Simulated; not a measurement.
ZnPt:

```xyz
2
Lattice="2.8640 0.0000 0.0000 0.0000 2.8640 0.0000 0.0000 0.0000 3.5100" Properties=species:S:1:pos:R:3 pbc="T T T"
Pt    0.0000    0.0000    0.0000
Zn    1.4320    1.4320    1.7550
```

* Program: an electronic-structure code
* Task: relaxation of cell and atoms
* Functional: PBEsol
* Potentials or basis: built-in PAW
* Cutoff: 420 eV (not typed: the program's choice for these potentials)
* k mesh: 9 × 9 × 8
* Occupations: fermi-dirac, width 0.05 eV
* Spin: no spin polarisation

At the start: volume 14.40 Å³/atom.

**Question.** How do energy, volume and symmetry change on relaxing?

**Answer.** It ends after 6 steps and the volume is 13.95 Å³/atom (-3.1 %); space group P4/mmm (No. 123, to 0.05 Å).

Step by step:
```
step  energy change (eV)  largest force (eV/Å)  volume (Å³)
   1              0.0000                0.0000        28.79
   2             -0.0122                0.0000        27.44
   3             -0.0175                0.0000        27.94
   4             -0.0176                0.0000        27.91
   5             -0.0176                0.0000        27.90
   6             -0.0170                0.0000        27.90
```

Final structure:
```
CELL_PARAMETERS angstrom
2.84411 0.00000 0.00000
0.00000 2.84411 0.00000
0.00000 0.00000 3.44970
ATOMIC_POSITIONS crystal
Pt 0.00000 0.00000 0.00000
Zn 0.50000 0.50000 0.50000
```

Caveat: the plane-wave basis is chosen anew once the cell has moved, so the energies of steps on either side of that aren't comparable; the PAW data sets come from PBE, with cores solved anew for the run's functional, which leaves a small shift of forces and pressure.

The PBEsol cell relaxation behind this (2 atoms in its input) took 7 s of wall time on 2 threads of Arm Neoverse V2, with a peak memory of 0.34 GiB. Launch command: `dft run input.yaml --threads 2 --pin off --max-ram 5632MiB --backend cpu --events-out ev --progress --plain --runs-dir out`. The host was shared, and the program was a development build.
